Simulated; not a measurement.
XPS core lines in CsCdF₃

Cell: a computed structure from the Materials Project (it need not be an observed phase), atoms as given, repeated to a supercell; a hole's nearest image is 7.8 Å away.

```cif
data_CsCdF3
_symmetry_space_group_name_H-M 'Pm-3m'
_symmetry_Int_Tables_number 221
_cell_length_a 4.4868
_cell_length_b 4.4868
_cell_length_c 4.4868
_cell_angle_alpha 90.000
_cell_angle_beta 90.000
_cell_angle_gamma 90.000
loop_
_atom_site_label
_atom_site_type_symbol
_atom_site_symmetry_multiplicity
_atom_site_Wyckoff_symbol
_atom_site_fract_x
_atom_site_fract_y
_atom_site_fract_z
Cs1 Cs 1 a 0.0000 0.0000 0.0000
Cd5 Cd 1 b 0.5000 0.5000 0.5000
F9 F 3 c 0.0000 0.5000 0.5000
```

One atom of each set is listed; the run and its k-mesh use a cell of 20 atoms with edges of 7.77, 7.77, 7.77 Å.

Level of theory: DFT, PBE, plane waves and PAW, scalar-relativistic, 420 eV cutoff, Γ-centred 3×3×3 k-points, fixed occupations.

Each value is a total-energy difference between the cell with one core hole and the ground state (ΔSCF), counted from the top of the valence band. The valence electrons get no spin in the cell with the hole, so they can't polarise against the unpaired core electron; that puts absolute values high, by some tenths of an eV and in some cases by about 1 eV. The periodic images are corrected with the calculated ε∞ = 2.65.

(1) What binding energies does the calculation give for Cs 3d, Cd 3d, F 1s?

The program doubts some values: the cell is too small to check the potential alignment. Absolute PBE values can be off by an eV or more, and the 3d and 4f lines of heavy atoms by several eV. Multiplets, satellites and widths aren't calculated.

The run took 61 s of wall time (61 s of CPU time) and 0.82 GiB at its peak, on 1 thread of Intel Xeon Platinum 8488C (Sapphire Rapids) (x86_64; 44 cores open to the job, memory cap 3.0 GiB, no GPU), a shared host with a load of 0.3 a core.

Answers

(1) 

| line | atom | first shell | E_B (eV) | j = l + ½ / j = l − ½ (eV) |
| --- | --- | --- | --- | --- |
| Cs 3d | 1 | 12 F at 3.17 Å | 721.8 | 716.3 / 730.2 |
| Cd 3d | 5 | 6 F at 2.24 Å | 402.4 | 399.7 / 406.4 |
| F 1s | 9 | 2 Cd at 2.24 Å, angle 180°; also 4 Cs at 3.17 Å | 680.6 | – |

For p, d and f shells E_B is the weighted mean of the two lines, whose splitting comes from the free atom's Dirac orbitals.
